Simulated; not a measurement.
## NbRu, single run

Input:

```yaml
crystal:
  lattice:
    - [3.212754, 0.0, 0.0]
    - [0.0, 3.212754, 0.0]
    - [0.0, 0.0, 3.212754]
  atoms:
    - { symbol: Ru, position: [0.5, 0.5, 0.5] }
    - { symbol: Nb, position: [0.0, 0.0, 0.0] }
  symmetry: { tolerance: 0.0003 }
kpoints:
  mp_grid: { grid: [6, 5, 7], shift: [0, 0, 0] }
magnetization:
  spin_polarized: false
scf:
  occupations: { method: fermi_dirac }
  max_iter: 100
hamiltonian:
  pseudopotentials: { kind: paw }
  xc: pbesol
basis:
  ecutwfc: 420
output:
  forces: true
  stress: true
  eigenvalues: true
```

Launch command:

```bash
dft run input.yaml --threads 1 --pin off --max-ram 2560MiB --backend cpu --events-out ev --progress --plain --runs-dir out
```

Origin of the cell: a database entry, scaled a little.

The smearing width isn't typed, so it takes its default of 0.1 eV.

Output (shortened):

```
SCF iter   1: F=—  HF=-10312.205466 eV  Δρ=7.67e-3  dr2=2.04e-2
SCF iter   2: F=—  HF=-10312.204288 eV  Δρ=3.88e-3  dr2=5.69e-3
SCF iter   3: F=—  HF=-10312.203577 eV  Δρ=3.56e-4  dr2=3.47e-5
SCF iter   4: F=—  HF=-10312.203570 eV  Δρ=9.00e-5  dr2=1.56e-6
SCF iter   5: F=—  HF=-10312.203570 eV  Δρ=2.90e-5  dr2=2.04e-7
SCF iter   6: F=-10312.203570 eV  HF=-10312.203570 eV  Δρ=5.98e-6  dr2=5.26e-9
SCF 1 converged in 6 iterations: F = -10312.203570 eV  dr2 = 5.26e-9
SCF converged after 6 iterations
Free energy (F): -10312.203570 eV
Harris-Foulkes:  -10312.203570 eV  (|F-HF|=2.98e-9)
Internal energy: -10312.101152 eV  (E = F + TS)
E sigma→0 (E₀):  -10312.152361 eV
Entropy (-TS):   -0.102418 eV (-51.209 meV/atom)
[… 15 lines left out …]
  Σ components = -10312.203570   (vs F -10312.203570, Δ=0.00e0)
--- Forces (eV/Å), atoms counted from 1 ---
  atom   1  Ru     0.000000     0.000000     0.000000
  atom   2  Nb     0.000000     0.000000     0.000000
  max |Σ_I F_I| component: 0.0 eV/Å
--- Stress (GPa, compression-positive) ---
      -13.997687       0.000000       0.000000
        0.000000     -15.641870       0.000000
        0.000000       0.000000     -15.420450
  P = ⅓ Tr σ = -15.0200 GPa (-150.200 kbar)
```

**Question.** What went wrong?

**Answer.** It holds a mesh that breaks the symmetry: `kpoints.mp_grid.grid` typed as [6, 5, 7]. Self-consistency was reached. Its numbers aren't properties of the system.

The run took 0.96 s on 1 thread of AMD EPYC 9R45 96-Core Processor (Zen 5), with other jobs on the host, peak memory 0.36 GiB, from the program's own first density.
